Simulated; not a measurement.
## MnB: stable or not

It was relaxed at this level from a cell as deposited in COD.

The calculation used DFT PBE, scalar-relativistic, plane waves, PAW. The final run on the 8-atom cell used 420 eV, a Γ-centred 8×12×10 mesh, 0.10 eV smearing and collinear spin.

```xyz
8
Lattice="5.4411 0.0000 0.0000 0.0000 2.9800 0.0000 0.0000 0.0000 4.1101" Properties=species:S:1:pos:R:3 pbc="T T T"
Mn    3.6757    0.7450    2.5607
Mn    4.4859    2.2350    0.5056
Mn    0.9552    0.7450    3.6044
Mn    1.7654    2.2350    1.5494
B     2.9033    0.7450    0.4732
B     5.2584    2.2350    2.5283
B     0.1827    0.7450    1.5818
B     2.5378    2.2350    3.6368
```

Energies over the elements count from the elements' standard structures at the same level, with no fitted energy shifts.

Q: These tests were run: energy against the elements; phonons at Γ. What do they show?

A:

```csv
test,result
energy against the elements,−0.49 eV/atom
phonons at Γ,lowest optical mode 232 cm⁻¹
```

It fails none of these tests. Competing phases weren't compared here. Phonons away from Γ weren't computed.

The magnetic state reached may not be the lowest. The run for the phonons used an 8×12×10 k mesh and Gaussian smearing of 0.20 eV. The cell carries site moments Mn -1.8 (×4) μB.

Wall times, where recorded: PBE cell relaxation (2 runs, 8 atoms), 93 s to 3.8 min each; PBE single point (8 atoms), 2.9 min; PBE phonon run, 30 min. They ran on one thread of AMD EPYC 9R45 (Zen 5). Each time covers all that its run computed. The hosts were shared, and the program was a development build.
